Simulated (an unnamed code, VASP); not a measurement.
# One calculation of InAs, two programs

The input INCAR:

```
PREC = Accurate ; ENCUT = 520
EDIFF = 1E-6 ; ISMEAR = -1
SIGMA = 0.05 ; LREAL = F
LASPH = T ; NELM = 100
ALGO = Normal ; ISIF = 2
LWAVE = F ; LCHARG = F
METAGGA = R2SCAN ; LMIXTAU = T
```

KPOINTS

```
Automatic mesh
0
Gamma
  7 7 4
```

The input POSCAR:

```
InAs
1.0
    4.3113997005      0.0000000000      0.0000000000
   -2.1556998503      3.7337816665      0.0000000000
    0.0000000000      0.0000000000      7.0887855800
In As
2 2
Direct
    0.3333333333      0.6666666667      0.0005881400
    0.6666666667      0.3333333333      0.5005881400
    0.3333333333      0.6666666667      0.3749118600
    0.6666666667      0.3333333333      0.8749118600
```

input.yaml

```yaml
crystal:
  lattice:
    - [4.3113997005, 0.0, 0.0]
    - [-2.1556998503, 3.7337816665, 0.0]
    - [0.0, 0.0, 7.08878558]
  atoms:
    - { symbol: In, position: [0.3333333333, 0.6666666667, 0.00058814] }
    - { symbol: In, position: [0.6666666667, 0.3333333333, 0.50058814] }
    - { symbol: As, position: [0.3333333333, 0.6666666667, 0.37491186] }
    - { symbol: As, position: [0.6666666667, 0.3333333333, 0.87491186] }
hamiltonian:
  xc: r2scan
  pseudopotentials: { kind: paw }
kpoints:
  mp_grid: { grid: [7, 7, 4] }
scf:
  occupations: { method: fermi_dirac, width: 0.05 }
output:
  forces: true
  stress: true
  eigenvalues: true
  write_density: true
  write_potential: true
  elf: true
  volumetric_format: npy
```

Measurements of this composition are mostly on another form, of space group No. 216.

Alike in both runs: task single point; functional r2SCAN; k mesh 7 × 7 × 4; occupations fermi-dirac, width 0.05 eV; no spin polarisation.

|  | VASP | unnamed code |
| --- | --- | --- |
| version | VASP 6.6.1 | unnamed code |
| potentials or method | VASP PAW PBE potentials, release 64 (In_d, As) | unnamed-code PAW |
| plane-wave cutoff (eV) | 520 | 500 |
| valence electrons in the cell | 36 | 56 |

|  | VASP | unnamed code | unnamed code less VASP |
| --- | --- | --- | --- |
| gap on the k mesh at the Fermi level (eV) | 0.13 | 0.13 | +0.002 |
| least direct gap on the mesh (eV) | 0.13 | 0.13 | +0.002 |
| pressure (GPa) | -0.1 | -0.1 | +0.01 |

The two sets of potentials don't hold the same shells in valence.

Caveats: spin-orbit coupling is left out, which moves the levels of the heavy elements; the PAW data sets were made with another functional, which shifts forces and pressure a little (VASP); odd divisions of the mesh miss points on the zone boundary, where band edges often lie, so the gap on the mesh can be too wide (unnamed code); the PAW data sets come from PBE, with cores solved anew for the run's functional, which leaves a small shift of forces and pressure (unnamed code). r2SCAN opens gaps a little over a GGA but as a rule still falls short of measured ones.

Cost of the runs:

- unnamed code: 13 s of wall time on 1 thread of an Intel Xeon at 2.3 GHz, started by `dft run input.yaml --threads 1 --pin off --max-ram 3584MiB --backend cpu --events-out ev --progress --plain --runs-dir out`.

Each run was timed once on a host shared with other jobs, which can slow it. A run may also have computed things that aren't shown. The unnamed code was a development build. These times show the scale of the cost.
